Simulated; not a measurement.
**MgSe under changes of volume**

One of the cells (20.246 Å³/atom); the others are scaled copies at fixed shape and fractional positions:

```
Se Mg
1.0
     0.00000    2.72550    2.72550
     2.72550    0.00000    2.72550
     2.72550    2.72550    0.00000
Se Mg
1 1
Direct
  0.50000 0.50000 0.50000
  0.00000 0.00000 0.00000
```

```yaml
Program: an electronic-structure code
Functional: PBE
Potentials_or_basis: all-electron LAPW, scalar-relativistic
Cutoff: 210 eV (chosen from the basis error)
Basis_error_allowed: 0.0005 eV/atom
k_mesh: 8 × 8 × 8
Occupations: fermi-dirac, width 0.05 eV
Spin: no spin polarisation
```

```csv
volume (Å³/atom),energy over the lowest point (meV/atom),pressure (GPa),gap on the mesh (eV)
19.031,?,?,?
19.436,21.36,5.1,1.89
19.841,10.61,3.5,1.85
20.246,3.70,2.0,1.82
20.651,0.27,0.7,1.79
21.056,0.00,-0.5,1.75
21.461,2.58,-1.5,1.72
```

**Question.** What does the run at 19.031 Å³/atom give?

**Answer.** Energy over the lowest point 36.37 meV/atom; pressure 6.8 GPa; gap on the mesh 1.92 eV.

Worked out: A Birch-Murnaghan fit of order 3 (a polynomial in V^(-2/3)) to the other rows has its minimum at 20.89 Å³/atom with B0 = V·E''(V) = 61 GPa and B' = 4.1. It gives 36.36 meV/atom at 19.031 Å³/atom, against the run's 36.37, and -dE/dV = 6.8 GPa, against 6.8. A straight line through the other rows of the gap, of slope -1.7 eV per unit of ln V, extrapolates to 1.92 eV, against the run's 1.92.

Energies are extrapolated to zero smearing.

A mesh can miss the band edges. Spin-orbit coupling on Se is left out.

Cost: 7 timed runs behind this (PBE single point; inputs of 2 atoms) took 5.3 to 6 s of wall time each (median 5.5 s), on one thread of Arm Neoverse V1. Launch command: `dft run input.yaml --threads 1 --pin off --max-ram 2560MiB --backend cpu --events-out ev --progress --plain --runs-dir out`. The hosts were shared, so the times are rough. The program was a development build.
